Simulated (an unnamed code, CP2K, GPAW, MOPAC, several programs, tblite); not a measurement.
# MoSe2: cheap methods against density-functional theory, part 2 of 3

Aim: run MoSe2 through methods of unlike cost and see what each gets.

Several programs; a static lattice, no spin polarisation. Earlier steps stand in the parts before.

### Step 5. PBE/single-zeta (small basis, GPAW 26.7.0)

The input, run.py:

```python
import json
from ase import Atoms
from gpaw import GPAW, PW, FermiDirac

atoms = Atoms(['Mo', 'Se', 'Se'],
              cell=[[1.654156, 0.955027, 6.533155], [-1.654156, 0.955027, 6.533155], [0.0, -1.910055, 6.533155]],
              scaled_positions=[[0.6668, 0.6668, 0.6668], [0.417918, 0.417918, 0.417918], [0.248949, 0.248949, 0.248949]],
              pbc=True)
calc = GPAW(mode='lcao', basis='sz(dzp)', h=0.2, xc='PBE', kpts={'size': (6, 6, 6), 'gamma': True},
            occupations=FermiDirac(0.02), maxiter=100, legacy_gpaw=True, txt='gpaw.txt')
atoms.calc = calc
res = {'energy': atoms.get_potential_energy(force_consistent=True)}
res['electrons'] = calc.get_number_of_electrons()
res['k'] = calc.get_ibz_k_points().tolist()
res['levels'] = [calc.get_eigenvalues(kpt=i).tolist() for i in range(len(res['k']))]
points = [[0.0, 0.0, 0.0], [-0.5, -0.5, -0.5], [-0.5, -0.180913, -0.819087], [-0.180913, 0.180913, -0.5], [0.0, 0.0, -0.5], [0.0, 0.340456, -0.340456], [-0.340456, 0.0, -0.659544], [-0.5, 0.0, -0.5], [0.0, 0.1875, -0.1875], [-0.162821, 0.162821, -0.5]]
bands = calc.fixed_density(kpts=points, symmetry='off', txt='bands.txt')
res['points'] = [bands.get_eigenvalues(kpt=i).tolist() for i in range(len(points))]
json.dump(res, open('results.json', 'w'))
print('free energy (eV):', round(res['energy'], 5))
```

The run is started by

```
$ python run.py
```

The program printed:

```text
___ ___ ___ _ _ _
 |   |   |_  | | | |
 | | | | | . | | | |
 |__ |  _|___|_____|  26.7.0
 |___|_|

OpenMP: False

Versions:

Paths:

Git-hashes:

OMP_NUM_THREADS: 1

Input parameters:
  basis: sz(dzp)
  h: 0.2
  kpts: {gamma: True,
         size: (6, 6, 6)}
  maxiter: 100
  mode: lcao
  occupations: {fixmagmom: False,
                name: fermi-dirac,
                width: 0.02}
  xc: PBE

System changes: positions, numbers, cell, pbc, initial_charges, initial_magmoms

Initialize ...

species:
  Mo:
    name:    Molybdenum
    id:
    Z:       42.0
    valence: 14
    core:    28
    charge:  0.0  # [|e|]
    compensation charges:
      type: gauss
      rc: 0.38  # [Å]
      lmax: 2
    cutoffs:
      filter: 2.16  # [Å]
      core: 1.42  # [Å]
    projectors
    | kind |    occ | energy [eV] | rcut [Å] |
    |------|--------|-------------|----------|
    |   4s |  2.000 |     -64.307 |    1.238 |
    |   5s |  1.000 |      -4.084 |    1.238 |
    |   4p |  6.000 |     -38.491 |    1.296 |
    |   5p |  0.000 |      -1.044 |    1.296 |
    |   4d |  5.000 |      -3.754 |    1.296 |
    |    d |        |      23.458 |    1.296 |

    LCAO basis set for Mo:
      Name: sz(dzp)
      Number of radial functions: 5
      Number of spherical harmonics: 13
        l=0, rc=3.5469 Bohr: 4s-sz confined orbital
        l=0, rc=10.0469 Bohr: 5s-sz confined orbital
        l=1, rc=4.0781 Bohr: 4p-sz confined orbital
        l=1, rc=14.0938 Bohr: 5p-sz confined orbital
        l=2, rc=7.2031 Bohr: 4d-sz confined orbital
      Number of RI-basis functions 0

  Se:
    name:    Selenium
    id:
    Z:       34.0
    valence: 6
    core:    28
    charge:  0.0  # [|e|]
    compensation charges:
      type: gauss
      rc: 0.27  # [Å]
      lmax: 2
    cutoffs:
      filter: 1.77  # [Å]
      core: 2.67  # [Å]
    projectors
    | kind |    occ | energy [eV] | rcut [Å] |
    |------|--------|-------------|----------|
    |   4s |  2.000 |     -17.277 |    0.847 |
    |   4p |  4.000 |      -6.512 |    1.005 |
    |    s |        |       9.935 |    0.847 |
    |    p |        |      20.699 |    1.005 |
    |    d |        |       0.000 |    0.847 |

    LCAO basis set for Se:
      Name: sz(dzp)
      Number of radial functions: 2
      Number of spherical harmonics: 4
        l=0, rc=5.7344 Bohr: 4s-sz confined orbital
        l=1, rc=7.2656 Bohr: 4p-sz confined orbital
      Number of RI-basis functions 0

Reference energy: -242341.136893  # eV

Spin-paired calculation

Convergence criteria:
 Maximum [total energy] change in last 3 cyles: 0.0005 eV / valence electron
 Maximum integral of absolute [dens]ity change: 0.0001 electrons / valence electron
 Maximum integral of absolute [eigenst]ate change: 4e-08 eV^2 / valence electron
 Maximum number of scf [iter]ations: 100
 (Square brackets indicate name in SCF output, whereas a 'c' in
 the SCF output indicates the quantity has converged.)

Symmetries present (total): 2

  ( 1  0  0)  ( 0  1  0)
  ( 0  1  0)  ( 1  0  0)
  ( 0  0  1)  ( 0  0  1)

216 k-points: 6 x 6 x 6 Monkhorst-Pack grid + [1/12,1/12,1/12]
68 k-points in the irreducible part of the Brillouin zone
       k-points in crystal coordinates                weights
   0:     0.00000000    0.00000000    0.00000000          1/216
   1:     0.00000000    0.00000000    0.16666667          2/216
   2:     0.00000000    0.00000000    0.33333333          2/216
   3:     0.00000000    0.00000000    0.50000000          1/216
   4:     0.16666667   -0.16666667    0.00000000          2/216
   5:     0.16666667   -0.16666667    0.16666667          4/216
   6:     0.16666667   -0.16666667    0.33333333          4/216
   7:     0.16666667   -0.16666667    0.50000000          2/216
   8:     0.16666667    0.00000000   -0.33333333          4/216
   9:     0.16666667    0.00000000   -0.16666667          4/216
          ...
  67:     0.50000000    0.50000000    0.50000000          1/216

Wave functions: LCAO
  Diagonalizer: Serial LAPACK
  Atomic Correction: dense with blas
  Data-type: complex

Occupation numbers: Fermi-Dirac:
  width: 0.0200  # eV

Eigensolver
   LCAO using direct dense diagonalizer

Densities:
  Coarse grid: 16*16*16 grid
  Fine grid: 32*32*32 grid
  Total Charge: 0.000000

Density mixing:
  Method: separate
  Backend: msr1
  Linear mixing parameter: 0.05
  old densities: 10
  Width of damping distribution: 1.1
  Damping of long wavelength oscillations: 20

Hamiltonian:
  XC and Coulomb potentials evaluated on a 32*32*32 grid
  Using the PBE Exchange-Correlation functional
  Interpolation: tri-quintic (5. degree polynomial)
  Poisson solver: FastPoissonSolver using
    Stencil: 12*3+1=37 point O(h^6) finite-difference Laplacian
    FFT axes: [np.int64(0), np.int64(1), np.int64(2)]
    FST axes: []

XC parameters: PBE with 2 nearest neighbor stencil

Total number of cores used: 1

Number of atoms: 3
Number of atomic orbitals: 21
Number of bands in calculation: 20
Number of valence electrons: 26
Bands to converge: occupied

... initialized

Initializing position-dependent things.

Density initialized from atomic densities

       Mo

       Se

       Se

Atomic positions and initial magnetic moments

Positions:
   0 Mo     0.000000   -0.000001   13.068923    ( 0.0000,  0.0000,  0.0000)
   1 Se    -0.000000   -0.000000    8.190969    ( 0.0000,  0.0000,  0.0000)
   2 Se    -0.000000   -0.000000    4.879267    ( 0.0000,  0.0000,  0.0000)

Unit cell:
           periodic     x           y           z      points  spacing
  1. axis:    yes    1.654156    0.955027    6.533155    16     0.1772
  2. axis:    yes   -1.654156    0.955027    6.533155    16     0.1772
  3. axis:    yes    0.000000   -1.910055    6.533155    16     0.1772

  Lengths:   6.806645   6.806645   6.806646
  Angles:   28.129789  28.129789  28.129791

Effective grid spacing dv^(1/3) = 0.2473

iter:   1   -16.018197        c
iter:   2   -15.755863        c -1.27
iter:   3   -15.351083        c -1.33
iter:   4   -15.271196        c -1.58
iter:   5   -15.267678        c -2.31
iter:   6   -15.267527c       c -2.87
iter:   7   -15.267445c       c -3.21
iter:   8   -15.267444c       c -4.03c

Converged after 8 iterations.

Dipole moment: (-0.000000, -0.000011, -5.931108) |e|*Ang

Energy contributions relative to reference atoms: (reference = -242341.136893)

Kinetic:         -0.571314
Potential:       -2.761277
External:        +0.000000
XC:             -14.602195
Entropy (-ST):   -0.000000
Local:           +2.667342
SIC:             +0.000000
--------------------------
Free energy:    -15.267444
Extrapolated:   -15.267444

Showing only first 2 kpts
 Kpt  Band  Eigenvalues  Occupancy
  0    11      7.05141    2.00000
  0    12      7.08858    2.00000
  0    13     10.61023    0.00000
  0    14     10.61038    0.00000

  1    11      6.91018    2.00000
  1    12      7.22996    2.00000
  1    13      9.75561    0.00000
  1    14     10.36981    0.00000

Fermi level: 8.53897

Gap: 1.006 eV
Transition (v -> c):
  (s=0, k=67, n=12, [0.50, 0.50, 0.50]) -> (s=0, k=53, n=13, [0.50, 0.17, -0.17])
Direct/indirect transitions are different
Direct gap: 1.479 eV
Transition at: (s=0, k=53, n=12, [0.50, 0.17, -0.17])

free energy (eV): -15.26744
```

Hardware: 1 thread of Arm Neoverse V1, shared host.

Gap 1.00 eV.

### Step 6. coarse PBE (low cutoff and mesh, the unnamed code)

The input, input.yaml:

```yaml
crystal:
  lattice:
    - [1.6541558725, 0.9550273383, 6.5331553171]
    - [-1.6541558725, 0.9550273383, 6.5331553171]
    - [0.0, -1.9100546766, 6.5331553171]
  atoms:
    - { symbol: Mo, position: [0.6667997076, 0.6667997076, 0.6667997076] }
    - { symbol: Se, position: [0.4179179828, 0.4179179828, 0.4179179828] }
    - { symbol: Se, position: [0.2489493096, 0.2489493096, 0.2489493096] }
kpoints:
  mp_grid: { grid: [4, 4, 4] }
  band_path:
    path:
      - [0.0, 0.0, 0.0]
      - [-0.5, -0.5, -0.5]
      - [-0.5, -0.180912714, -0.819087286]
      - [-0.180912714, 0.180912714, -0.5]
      - [0.0, 0.0, -0.5]
      - [0.0, 0.340456357, -0.340456357]
      - [-0.340456357, 0.0, -0.659543643]
      - [-0.5, 0.0, -0.5]
      - [0.0, 0.1875, -0.1875]
      - [-0.1628214426, 0.1628214426, -0.5]
    npoints: 1
hamiltonian:
  xc: pbe
scf:
  occupations: { method: fermi_dirac, width: 0.02 }
  n_extra_bands: 4
output:
  forces: true
  stress: true
  eigenvalues: true
basis:
  ecutwfc: 260
```

The run is started by

```
$ dft run input.yaml --threads 2 --pin off --max-ram 2764MiB --backend cpu --events-out ev --progress --plain --runs-dir out
```

The program printed, cut to the lines that bear on the results:

```text
Warning: basis.ecutwfc = 260 eV is below the records' recommended 420 eV, and the density's cutoff is lower with it unless basis.ecutrho_ratio is high enough to keep the records' density cutoff: compare with a run at a higher cutoff
Warning: RAYON_NUM_THREADS=2 ignored (pool sized by the plan → 2); use --threads N
[...]
scf.n_extra_bands = 4 over 23 filled bands (N_el = 46.0): the run solves 27 bands
[...]
Pseudopotentials: kind: paw
Pseudopotential: Mo, paw, valence charge 14, recommended cutoff 420 eV (normal), Mo.paw
[...]
SCF converged after 8 iterations
Free energy (F): -15895.397154 eV
[...]
E sigma→0 (E₀):  -15895.397154 eV
Fermi energy:    12.600071 eV
[...]
--- Forces (eV/Å), atoms counted from 1 ---
  atom   1  Mo     0.00000000    -0.00000000     0.00259123
  atom   2  Se    -0.00000000     0.00000000     0.13832680
  atom   3  Se     0.00000000     0.00000000    -0.14094898
[...]
--- Stress (GPa, compression-positive) ---
        1.591147       0.000000       0.000000
        0.000000       1.591147      -0.000000
        0.000000      -0.000000       3.067792
  P = ⅓ Tr σ = 2.0834 GPa (20.834 kbar)
--- Band table (eV; the first three rows and the last of 13) ---
[... band rows left out ...]
[...]
```

Wall time 1.1 s (2 threads of Arm Neoverse V1, shared host); peak memory 0.27 GiB.

Gap 0.92 eV; pressure 2.1 GPa.

Further single points at scaled volumes (the reference cell, shape and fractional coordinates held; logs not shown):

```csv
volume (Å³/atom),"energy (meV/atom, from the lowest)"
18.99,87.6
19.82,27.1
20.64,1.6
21.47,0.0
22.29,24.1
23.12,70.1
```

A third-order Birch-Murnaghan fit gives V₀ = 21.05 Å³ an atom and B₀ = 128 GPa, with shape and fractional coordinates held. In a layered crystal such scaling stretches the stiff bonds within the layers too, so it hides the weak binding between them.

[end of part 2 of 3]
